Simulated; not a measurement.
# LiCrS2: structure and electronic properties, part 4 of 4

Aim: for LiCrS2, relax cell and atoms, compute bands, density of states and charges and locate the band edges and the effective masses.

DFT r2SCAN, scalar-relativistic, plane waves, PAW. Earlier steps stand in the parts before.

## Step 6: Variant: occupations.method methfessel_paxton, occupations.width 0.025, accuracy high, ecutwfc left out

Input file input.yaml:

```yaml
crystal:
  lattice:
    - [3.4961178575, 0.0, 0.0]
    - [-1.7480589288, 3.0277268792, 0.0]
    - [0.0, 0.0, 5.9912457356]
  atoms:
    - { symbol: Li, position: [0.0, 0.0, 0.5] }
    - { symbol: Cr, position: [0.0, 0.0, 0.0], spin: 3.05 }
    - { symbol: S, position: [0.3333333333, 0.6666666667, 0.2228592928] }
    - { symbol: S, position: [0.6666666667, 0.3333333333, 0.7771407072] }
kpoints:
  mp_grid: { grid: [9, 9, 6] }
hamiltonian:
  xc: r2scan
scf:
  occupations: { method: methfessel_paxton, width: 0.025 }
output:
  forces: true
  eigenvalues: true
  stress: true
magnetization:
  spin_polarized: true
accuracy: high
```

The run is started by

```sh
$ dft run input.yaml --threads 1 --pin off --max-ram 2560MiB --backend cpu --events-out ev --progress --plain --runs-dir out
```

Standard output:

```text
Warning: RAYON_NUM_THREADS=1 ignored (pool sized by the plan → 1); use --threads N
Engine: dft, x86_64-unknown-linux-gnu
Pseudopotentials: kind: paw
Pseudopotential: Li, paw, valence charge 3, recommended cutoff 500 eV (meta_gga), Li.paw
Pseudopotential: Cr, paw, valence charge 14, recommended cutoff 500 eV (meta_gga), Cr.paw
Pseudopotential: S, paw, valence charge 6, recommended cutoff 500 eV (meta_gga), S.paw
Functional definition: r2SCAN
  parameter k0 = 0.174
  parameter k1 = 0.065
  parameter a1 = 4.9479
  exchange = r2scan_x(k0 = k0, k1 = k1, a1 = a1)
  correlation = r2scan_c
Crystal: 4 atoms, lattice volume = 63.419 Å³
Basis set: ecut = 500 eV, 1629 PW (Γ), exchange–correlation on 150×150×250 points (125 copies of the dense FFT grid, shifted against one another)
Bands: 21, of which v1, the nominal top of the filled ones, is band 15 counted from 1 (14 counted from 0)
Symmetry: 12 space group operations
Space group: P-3m1 (ITA 164), of the structure as read, at distance tolerance 4.0e-5 Å
Magnetic group: BNS 164.85 (UNI 1315), of the structure as read, at distance tolerance 4.0e-5 Å
k-points: 62 of 486
Non-local potential: Li, projectors of the file, l = 0: 3, l = 1: 2, l = 2: 1
Non-local potential: Cr, projectors of the file, l = 0: 3, l = 1: 2, l = 2: 3, l = 3: 1
Non-local potential: S, projectors of the file, l = 0: 2, l = 1: 2, l = 2: 2
PAW form: soft (Blöchl's): semilocal exchange-correlation on the pseudo side does not see the compensation charge
PAW frozen core: Cr, regenerated for the run's functional (the file was generated under x = pbe(κ = 0.804, μ = 0.2195149727645171), c = pbe(β = 0.06672455060314922))
PAW frozen core: S, regenerated for the run's functional (the file was generated under x = pbe(κ = 0.804, μ = 0.2195149727645171), c = pbe(β = 0.06672455060314922))
PAW one-centre angular grid: Li, 302 points (default); XC on 327 of its mesh's 2665 points in the sphere
PAW one-centre angular grid: Cr, 590 points (default); XC on 160 Gauss nodes
PAW one-centre angular grid: S, 302 points (default); XC on 160 Gauss nodes
Initial density: superposition of atomic densities (chi_scale 0.1, normalization cell, long waves kept (reshape's long-wave potential 0.00 eV rms))
Starting moments: Σ|m| = 3.05 μB on 1 of 4 sites
Initial wavefunctions: pseudopotential atomic-orbital guess
Functional: x = r2scan, c = r2scan; τ floored in thin density (d = 2e-4 eV/Å³)
SCF iter   1: F=—  HF=-5404.079122 eV  |F-HF|=—  |Δ(HF+E_count)|=         —  Δρ=3.34e-2 (↑2.81e-2 ↓3.34e-2)  dr2=1.52e0  dr2_τ=2.19e-2  dr2_m=2.38e-1  M=3.000 μB ∫|m|=3.229 μB  β_m=1.00  ethr=3.10e-3  ⟨swp⟩=5.3  Hψ=11731  notcnv=0
Mixer restart at iter 1: flushing history
preconditioner: auto → Resta (q_TF=auto, 2.395 Å⁻¹)  ε∞=5.4  [insulator: Δε(μ)=0.733 eV  Ē_g=9.666 eV  σ=0.025 eV  W_gap=1.00  n_scr=22 (ndim 8)  ℏωp=20.3 eV  f_vac=0.000  D(μ)=0.00/eV (n_scr^D=0)  ε∞_Penn≈5.4]
spin=Collinear: Resta preconditioning applied to the charge; magnetization (m = ρ↑ − ρ↓) channel mixes plain (no charge-response kernel on spin).
SCF iter   2: F=—  HF=-5404.519652 eV  |F-HF|=—  |Δ(HF+E_count)|=   4.41e-1  Δρ=1.59e-2 (↑1.59e-2 ↓1.52e-2)  dr2=4.74e-1  dr2_τ=4.03e-3  dr2_m=1.34e-2  M=3.000 μB ∫|m|=3.264 μB  β_m=1.00  ethr=3.10e-3  ⟨swp⟩=2.1  Hψ=5979  notcnv=0  defer=233  κ⁻¹=1.0e0(r=1)
SCF iter   3: F=—  HF=-5404.591514 eV  |F-HF|=—  |Δ(HF+E_count)|=   7.19e-2  Δρ=9.23e-3 (↑8.54e-3 ↓9.23e-3)  dr2=1.11e-1  dr2_τ=2.54e-3  dr2_m=8.87e-4  M=3.000 μB ∫|m|=3.274 μB  β_m=1.00  ethr=1.63e-3  ⟨swp⟩=2.1  Hψ=3960  notcnv=0  defer=233  κ⁻¹=3.6e-2(r=2)
SCF iter   4: F=—  HF=-5404.658486 eV  |F-HF|=—  |Δ(HF+E_count)|=         —  Δρ=3.11e-3 (↑3.11e-3 ↓2.96e-3)  dr2=1.45e-2  dr2_τ=2.69e-4  dr2_m=4.27e-4  M=3.000 μB ∫|m|=3.306 μB  β_m=1.00  ethr=3.84e-4  ⟨swp⟩=2.0  Hψ=5007  notcnv=0  defer=233
Mixer restart at iter 4: flushing history
SCF iter   5: F=—  HF=-5404.660712 eV  |F-HF|=—  |Δ(HF+E_count)|=   2.23e-3  Δρ=2.24e-3 (↑2.24e-3 ↓2.21e-3)  dr2=8.98e-3  dr2_τ=1.44e-4  dr2_m=2.20e-5  M=3.000 μB ∫|m|=3.319 μB  β_m=1.00  ethr=4.99e-5  ⟨swp⟩=2.0  Hψ=3443  notcnv=0  defer=233  κ⁻¹=1.0e0(r=1)
SCF iter   6: F=—  HF=-5404.663758 eV  |F-HF|=—  |Δ(HF+E_count)|=   3.05e-3  Δρ=5.90e-4 (↑5.90e-4 ↓5.82e-4)  dr2=8.08e-4  dr2_τ=5.55e-6  dr2_m=3.84e-5  M=3.000 μB ∫|m|=3.336 μB  β_m=1.00  ethr=3.10e-5  ⟨swp⟩=2.9  Hψ=4839  notcnv=0  defer=233  κ⁻¹=4.0e-2(r=2)
SCF iter   7: F=—  HF=-5404.663975 eV  |F-HF|=—  |Δ(HF+E_count)|=         —  Δρ=2.79e-4 (↑2.63e-4 ↓2.79e-4)  dr2=1.64e-4  dr2_τ=2.39e-6  dr2_m=6.48e-6  M=3.000 μB ∫|m|=3.332 μB  β_m=1.00  ethr=2.79e-6  ⟨swp⟩=2.9  Hψ=4755  notcnv=0  defer=233
Mixer restart at iter 7: flushing history
SCF iter   8: F=—  HF=-5404.664062 eV  |F-HF|=—  |Δ(HF+E_count)|=         —  Δρ=2.30e-4 (↑2.30e-4 ↓2.26e-4)  dr2=2.00e-4  dr2_τ=7.79e-7  dr2_m=5.85e-7  M=3.000 μB ∫|m|=3.330 μB  β_m=1.20  ethr=5.67e-7  ⟨swp⟩=1.0  Hψ=2604  notcnv=0  defer=234
Mixer restart at iter 8: flushing history
iteration 8: the input's own smearing fills from here on; a Gaussian of 0.025 eV has filled iterations ahead of it
SCF iter   9: F=—  HF=-5404.664079 eV  |F-HF|=—  |Δ(HF+E_count)|=   1.65e-5  S|Δr|=    0.00e0  Δρ=1.62e-4 (↑1.62e-4 ↓1.62e-4)  dr2=7.46e-5  dr2_τ=7.06e-7  dr2_m=8.88e-7  M=3.000 μB ∫|m|=3.329 μB  β_m=1.20  ethr=5.67e-7  ⟨swp⟩=1.0  Hψ=2372  notcnv=0  defer=234  κ⁻¹=1.0e0(r=1)
SCF iter  10: F=—  HF=-5404.664098 eV  |F-HF|=—  |Δ(HF+E_count)|=   1.91e-5  S|Δr|=    0.00e0  Δρ=1.06e-4 (↑1.01e-4 ↓1.06e-4)  dr2=3.19e-5  dr2_τ=2.55e-7  dr2_m=1.80e-7  M=3.000 μB ∫|m|=3.328 μB  β_m=1.20  ethr=2.57e-7  ⟨swp⟩=1.0  Hψ=2369  notcnv=0  defer=234  κ⁻¹=1.1e-1(r=2)
SCF iter  11: F=—  HF=-5404.664116 eV  |F-HF|=—  |Δ(HF+E_count)|=   1.80e-5  S|Δr|=    0.00e0  Δρ=3.56e-5 (↑3.56e-5 ↓3.50e-5)  dr2=4.45e-6  dr2_τ=1.85e-8  dr2_m=3.05e-8  M=3.000 μB ∫|m|=3.328 μB  β_m=1.20  ethr=1.10e-7  ⟨swp⟩=2.4  Hψ=4115  notcnv=0  defer=234  κ⁻¹=3.8e-2(r=3)
SCF iter  12: F=—  HF=-5404.664117 eV  |F-HF|=—  |Δ(HF+E_count)|=   1.74e-6  S|Δr|=    0.00e0  Δρ=2.35e-5 (↑2.35e-5 ↓2.25e-5)  dr2=1.38e-6  dr2_τ=1.87e-8  dr2_m=7.84e-9  M=3.000 μB ∫|m|=3.328 μB  β_m=1.20  ethr=1.53e-8  ⟨swp⟩=2.7  Hψ=4125  notcnv=0  defer=234  κ⁻¹=2.5e-3(r=4)
iter 13 met the thresholds in force, and the SCF goes on for the forces or the stress (scf.convergence.dr2_threshold)
SCF iter  13: F=-5404.664118 eV  HF=-5404.664118 eV  |F-HF|=6.21e-8  |Δ(HF+E_count)|=   2.35e-7  S|Δr|=    0.00e0  Δρ=7.72e-6 (↑7.72e-6 ↓7.59e-6)  dr2=9.19e-8  dr2_τ=2.33e-9  dr2_m=7.14e-9  M=3.000 μB ∫|m|=3.328 μB  β_m=1.20  ethr=3.45e-10  ⟨swp⟩=8.2  Hψ=12549  notcnv=0  κ⁻¹=4.2e-4(r=5)
SCF iter  14: F=—  HF=-5404.664118 eV  |F-HF|=—  |Δ(HF+E_count)|=   7.46e-8  S|Δr|=    0.00e0  Δρ=3.79e-6 (↑3.79e-6 ↓3.28e-6)  dr2=3.62e-8  dr2_τ=2.99e-10  dr2_m=5.49e-10  M=3.000 μB ∫|m|=3.328 μB  β_m=1.20  ethr=3.17e-10  ⟨swp⟩=2.0  Hψ=4034  notcnv=0  κ⁻¹=1.6e-4(r=6)
SCF iter  15: F=—  HF=-5404.664118 eV  |F-HF|=—  |Δ(HF+E_count)|=   1.09e-8  S|Δr|=    0.00e0  Δρ=2.58e-6 (↑2.58e-6 ↓1.04e-6)  dr2=5.76e-9  dr2_τ=1.41e-10  dr2_m=1.00e-9  M=3.000 μB ∫|m|=3.328 μB  β_m=1.20  ethr=1.25e-10  ⟨swp⟩=2.3  Hψ=3584  notcnv=0  κ⁻¹=2.4e-5(r=7)
SCF iter  16: F=—  HF=-5404.664118 eV  |F-HF|=—  |Δ(HF+E_count)|=   3.16e-9  S|Δr|=    0.00e0  Δρ=8.31e-7 (↑8.31e-7 ↓6.48e-7)  dr2=9.94e-10  dr2_τ=2.08e-11  dr2_m=1.70e-11  M=3.000 μB ∫|m|=3.328 μB  β_m=1.20  ethr=1.99e-11  ⟨swp⟩=2.1  Hψ=4010  notcnv=0  κ⁻¹=3.7e-6(r=8)
SCF iter  17: F=—  HF=-5404.664118 eV  |F-HF|=—  |Δ(HF+E_count)|=  6.73e-11  S|Δr|=    0.00e0  Δρ=5.01e-7 (↑5.01e-7 ↓4.43e-7)  dr2=4.14e-10  dr2_τ=7.57e-12  dr2_m=2.69e-12  M=3.000 μB ∫|m|=3.328 μB  β_m=1.20  ethr=3.43e-12  ⟨swp⟩=1.4  Hψ=2689  notcnv=0  κ⁻¹=2.0e-6(r=8)
SCF iter  18: F=—  HF=-5404.664118 eV  |F-HF|=—  |Δ(HF+E_count)|=  2.73e-12  S|Δr|=    0.00e0  Δρ=1.34e-7 (↑1.34e-7 ↓7.61e-8)  dr2=2.98e-11  dr2_τ=2.41e-13  dr2_m=1.55e-12  M=3.000 μB ∫|m|=3.328 μB  β_m=1.20  ethr=1.00e-12  ⟨swp⟩=3.1  Hψ=9222  notcnv=0  κ⁻¹=4.5e-7(r=8)
SCF iter  19: F=-5404.664118 eV  HF=-5404.664118 eV  |F-HF|=7.28e-12  |Δ(HF+E_count)|=  1.27e-11  S|Δr|=    0.00e0  Δρ=7.65e-8 (↑7.65e-8 ↓7.49e-8)  dr2=1.33e-11  dr2_τ=1.33e-13  dr2_m=6.94e-14  M=3.000 μB ∫|m|=3.328 μB  ethr=1.00e-12  ⟨swp⟩=3.2  Hψ=6720  notcnv=0
SCF 1 converged in 19 iterations: F = -5404.664118 eV  dr2 = 1.33e-11
this state was not tested for a lower state beside it, because cold or Methfessel-Paxton smearing, or corrected tetrahedra, fill the levels in a way that the test cannot read (fill_not_monotonic; see scf.lower_state_search)
SCF converged after 19 iterations
Magnetization: 3.0000 μB (16.0000 up, 13.0000 down)
Absolute magnetization: 3.3274 μB (∫|ρ↑−ρ↓|, with the PAW one-centre terms)
Spin contamination: 0.0579 ħ² per cell (⟨S²⟩ above its minimum at these occupations)
Per-site moments (μB) at R_I (Å): [(-0.0004936867979804323, 1.0781386663999748), (2.775914456436221, 0.9983055537995463), (-0.046452515335267446, 0.9983055537995463), (-0.0464525153352676, 0.9983055537995466)]
Free energy (F): -5404.664118 eV
Harris-Foulkes:  -5404.664118 eV  (|F-HF|=7.28e-12)
Internal energy: -5404.664118 eV  (E = F + TS)
E sigma→0 (E₀):  -5404.664118 eV
Fermi energy:    8.134521 eV
Step filling:    the computed levels leave a gap of 1.6791 eV = 67.2 smearing widths at the electron count; against every level under it full and every level over it empty, smearing changes F+E_penalty+E_count by +0.00e0 meV and its σ→0 estimate by +0.00e0 meV
--- Per-component energies (eV) ---
  E_band       = -380.644624
  E_kinetic    = 578.611876
  E_local      = -2626.544646  (includes V_loc(G=0)·N_el)
  E_nonlocal   = 105.242196
  E_hartree    = 1109.983519
  E_xc         = -332.206960
  E_vxc        = -404.300992  (∫ρ·V_xc dr)
  E_paw        = -2445.925111  (= ΣΔE_a)
  E_vpaw       = -275.745831  (= ΣTr[D̂ρ^β])
  E_aug_tail   = 0.000124  (compensation charges beyond the density's cutoff)
  E_vtau       = 22.125463  (kinetic-family band-sum trace: ∫τ·v_τ [+ j·A + Jᵃ·Aᵃ] dr)
  E_ewald      = -1793.333257
  E_core_change = -0.491861  (= ΣΔE_core)
  E_smearing   = -0.000000  (= −TS)
  E_closure    = -0.000000  (closes the sum)
  Σ components = -5404.664118   (vs F -5404.664118, Δ=0.00e0)
--- Forces (eV/Å), atoms counted from 1 ---
  atom   1  Li     0.00000000     0.00000000     0.00000000
  atom   2  Cr    -0.00000000     0.00000000     0.00000000
  atom   3  S     -0.00000000     0.00000000     0.00178399
  atom   4  S      0.00000000    -0.00000000    -0.00178399
  max |Σ_I F_I| component: 6.94e-18 eV/Å
--- Stress (GPa, compression-positive) ---
        0.023572      -0.000000      -0.000000
       -0.000000       0.023572       0.000000
       -0.000000      -0.000000       0.016772
  P = ⅓ Tr σ = 0.0213 GPa (0.213 kbar)
--- Band table (eV; the first three rows and the last of 124) ---
  k-point 0 ↑: bands = ["-68.1418", "-39.4582", "-38.3353", "-38.3112", "-38.3112", "-6.7940", "-5.2199", "1.8106", "4.1496", "4.1496", "5.8621", "5.8621", "6.1766", "6.8515", "7.1946", "7.1946", "10.0774", "10.0774", "13.1603", "13.6354", "16.1122"]
  k-point 1 ↑: bands = ["-68.1418", "-39.4582", "-38.3352", "-38.3112", "-38.3112", "-6.7559", "-5.2922", "2.0001", "4.1536", "4.1536", "5.8588", "5.8588", "5.9340", "6.7955", "7.1787", "7.1787", "10.1118", "10.1118", "13.1744", "14.0393", "16.1255"]
  k-point 2 ↑: bands = ["-68.1418", "-39.4583", "-38.3351", "-38.3112", "-38.3112", "-6.6684", "-5.4459", "2.4554", "4.1616", "4.1616", "5.3433", "5.8521", "5.8521", "6.7351", "7.1474", "7.1474", "10.1814", "10.1814", "13.4295", "14.5266", "16.1901"]
  k-point 61 ↓: bands = ["-64.3638", "-39.4562", "-34.5464", "-34.4977", "-34.4977", "-4.9628", "-4.9628", "2.9912", "2.9912", "3.0491", "4.2409", "5.3062", "5.3062", "10.2050", "10.6282", "10.6282", "11.1362", "11.1362", "14.2030", "14.2030", "15.9664"]
```

It took 30 s on 1 thread of Intel Xeon Platinum 8559C (Emerald Rapids), shared host; peak memory 0.97 GiB.

| run | ending | energy change | pressure (GPa) | gap (eV) | abs. moment (μB) | force (eV/Å) | cycles | time |
| --- | --- | --- | --- | --- | --- | --- | --- | --- |
| step 5 | converged | 0 | 0.0 | 1.68 | 3.33 | 0.00 | - | 77 s |
| variant | converged | 0.0 meV/atom (σ→0) | 0.0 | 1.68 | 3.33 | 0.00 | 19 | 30 s |

Changing the smearing and accuracy level leaves the energy as it was (0.0 meV/atom).

## Step 7: Seeking the band edges over the whole zone

Input file input.yaml:

```yaml
crystal:
  lattice:
    - [3.4961178575, 0.0, 0.0]
    - [-1.7480589288, 3.0277268792, 0.0]
    - [0.0, 0.0, 5.9912457356]
  atoms:
    - { symbol: Li, position: [0.0, 0.0, 0.5] }
    - { symbol: Cr, position: [0.0, 0.0, 0.0], spin: 3.05 }
    - { symbol: S, position: [0.3333333333, 0.6666666667, 0.2228592928] }
    - { symbol: S, position: [0.6666666667, 0.3333333333, 0.7771407072] }
basis:
  ecutwfc: 500
kpoints:
  mp_grid: { grid: [9, 9, 6] }
  band_path: { path: [VBM, CBM], npoints: 2 }
hamiltonian:
  xc: r2scan
scf:
  occupations: { method: gaussian, width: 0.02 }
output:
  forces: false
  stress: false
  eigenvalues: true
  populations: true
magnetization:
  spin_polarized: true
checkpoint:
  read: start.run
  write: ck
  compress: false
  write_wavefunctions: false
  write_every: 100000
```

The run is started by

```sh
$ dft run input.yaml --threads 1 --pin off --max-ram 2560MiB --backend cpu --events-out ev --progress --plain --runs-dir out
```

Standard output, shortened:

```text
Warning: RAYON_NUM_THREADS=1 ignored (pool sized by the plan → 1); use --threads N
[...]
Pseudopotentials: kind: paw
Pseudopotential: Li, paw, valence charge 3, recommended cutoff 500 eV (meta_gga), Li.paw
Pseudopotential: Cr, paw, valence charge 14, recommended cutoff 500 eV (meta_gga), Cr.paw
Pseudopotential: S, paw, valence charge 6, recommended cutoff 500 eV (meta_gga), S.paw
Functional definition: r2SCAN
[...]
Free energy (F): -5404.664116 eV
[...]
E sigma→0 (E₀):  -5404.664116 eV
Fermi energy:    8.134519 eV
[...]
--- Band table (eV; the first three rows and the last of 124) ---
[... band rows left out ...]
[...]
--- Löwdin populations: 4 sites ---
  site symbol       q [e]    m [muB]
     0     Li      2.3481     0.0062
     1     Cr     13.1920     3.0844
     2      S      6.6312    -0.0658
     3      S      6.6312    -0.0658
  spilling = 0.006811 (of n_electrons = 29.000000)
```

Run time: 42 s. Hardware: 1 thread of Intel Xeon Platinum 8559C (Emerald Rapids), shared host; peak memory 0.68 GiB.

## Step 8: Eigenvalues a small step from each edge

Edit input.yaml of step 7 so:

```diff
@@ -14,3 +14,2 @@
   mp_grid: { grid: [9, 9, 6] }
-  band_path: { path: [VBM, CBM], npoints: 2 }
 hamiltonian:
@@ -24,2 +23,35 @@
   populations: true
+  eigenstates:
+    kpoints:
+      - [-0.130208, 0.125, 0.432292]
+      - [-0.119079511, 0.119435756, 0.432292]
+      - [-0.141336489, 0.130564244, 0.432292]
+      - [-0.130208, 0.134637554, 0.432292]
+      - [-0.130208, 0.115362446, 0.432292]
+      - [-0.130208, 0.125, 0.451362727]
+      - [-0.130208, 0.125, 0.413221273]
+      - [-0.12233897, 0.127880265, 0.432292]
+      - [-0.13807703, 0.122119735, 0.432292]
+      - [-0.12233897, 0.121065485, 0.445777041]
+      - [-0.13807703, 0.128934515, 0.418806959]
+      - [-0.130208, 0.13181478, 0.445777041]
+      - [-0.130208, 0.11818522, 0.418806959]
+      - [-0.123782964, 0.127351726, 0.44330249]
+      - [-0.136633036, 0.122648274, 0.42128151]
+      - [0.265625, 0.265625, 0.0]
+      - [0.276753489, 0.260060756, 0.0]
+      - [0.254496511, 0.271189244, 0.0]
+      - [0.265625, 0.275262554, 0.0]
+      - [0.265625, 0.255987446, 0.0]
+      - [0.265625, 0.265625, 0.019070727]
+      - [0.265625, 0.265625, -0.019070727]
+      - [0.27349403, 0.268505265, 0.0]
+      - [0.25775597, 0.262744735, 0.0]
+      - [0.27349403, 0.261690485, 0.013485041]
+      - [0.25775597, 0.269559515, -0.013485041]
+      - [0.265625, 0.27243978, 0.013485041]
+      - [0.265625, 0.25881022, -0.013485041]
+      - [0.272050036, 0.267976726, 0.01101049]
+      - [0.259199964, 0.263273274, -0.01101049]
+    e_range: [-3.097064, 3.097064]
 magnetization:
```

The run is started by

```sh
$ dft run input.yaml --threads 1 --pin off --max-ram 2560MiB --backend cpu --events-out ev --progress --plain --runs-dir out
```

Standard output, shortened:

```text
Warning: RAYON_NUM_THREADS=1 ignored (pool sized by the plan → 1); use --threads N
[...]
Pseudopotentials: kind: paw
Pseudopotential: Li, paw, valence charge 3, recommended cutoff 500 eV (meta_gga), Li.paw
Pseudopotential: Cr, paw, valence charge 14, recommended cutoff 500 eV (meta_gga), Cr.paw
Pseudopotential: S, paw, valence charge 6, recommended cutoff 500 eV (meta_gga), S.paw
Functional definition: r2SCAN
[...]
Free energy (F): -5404.664116 eV
[...]
E sigma→0 (E₀):  -5404.664116 eV
Fermi energy:    8.134519 eV
[...]
--- Band table (eV; the first three rows and the last of 124) ---
[... band rows left out ...]
[...]
--- Löwdin populations: 4 sites ---
  site symbol       q [e]    m [muB]
     0     Li      2.3481     0.0062
     1     Cr     13.1920     3.0844
     2      S      6.6312    -0.0658
     3      S      6.6312    -0.0658
  spilling = 0.006811 (of n_electrons = 29.000000)
```

It took 21 s on 1 thread of Intel Xeon Platinum 8559C (Emerald Rapids), shared host; peak memory 0.68 GiB.

The search puts the valence top at k = (-0.130, 0.125, 0.432) and the conduction bottom at (0.266, 0.266, 0.000), 1.60 eV apart.

Effective masses from the curvature, by central differences over 0.02 1/Å, in electron masses along Cartesian directions (n/a: flat, of the wrong sign, or not an extremum):

| carrier | band | x | y | z | [110] | [101] | [011] | [111] |
| --- | --- | --- | --- | --- | --- | --- | --- | --- |
| hole | 16 up | 1.22 | 3.48 | 2.95 | 8.58 | 1.24 | 5.11 | 3.80 |
| electron | 17 up | 0.53 | 0.89 | 1.28 | 1.17 | 0.51 | 1.72 | 0.99 |

## Step 9: Summary of results

The summary covers parts 1 to 4. Changes of volume or cell count from the first structure of part 1.

| quantity | value |
| --- | --- |
| relaxed cell | a = 3.496 Å, b = 3.496 Å, c = 5.991 Å, α = 90.00°, β = 90.00°, γ = 120.00° |
| space group (0.01 Å) | P-3m1 (No. 164) |
| volume | 15.85 Å³/atom |
| formation energy (elements from runs with the same settings, not shown) | -1.30 eV/atom |
| total moment | 3.00 μB/cell |
| gap | 1.60 eV, indirect on the path |
| Bader charges | Li +0.90, Cr +1.41, S -1.15 e |
| gap over the zone | 1.60 eV, indirect |
| valence top, conduction bottom (fractional k) | (-0.130, 0.125, 0.432), (0.266, 0.266, 0.000) |
| hole masses | 1.22 to 8.58 m0 along the directions sampled |
| electron masses | 0.51 to 1.72 m0 along the directions sampled |
| step 4, run with occupations.method methfessel_paxton, occupations.width 0.1 (against step 3) | 0.0 meV/atom |
| step 6, run with occupations.method methfessel_paxton, occupations.width 0.025, accuracy high, ecutwfc left out (against step 5) | 0.0 meV/atom |

In words: The cell grew by 1.8 % in volume on relaxing. The shape changed too: the edges of the input's cell moved by +1.2, +1.2, -0.5 %. The gap is 1.60 eV, with the valence top between H and A and the conduction bottom between K and Γ on the path. Of the projected weight, the top eV of the valence band is Cr 3d (50 %) and S 3p (48 %), and the lowest eV of the conduction band Cr 3d (68 %) and S 3p (27 %). The charge transfer is moderate (1.4 e by Bader), and the ELF peak of 0.89 on the S–Cr line shows directed, polar covalent bonding. Electron masses come out at 0.51 to 1.72 and hole masses at 1.22 to 8.58 m0. These cover the sampled directions only. Other magnetic orders or occupations could lie lower; they were not searched in full.
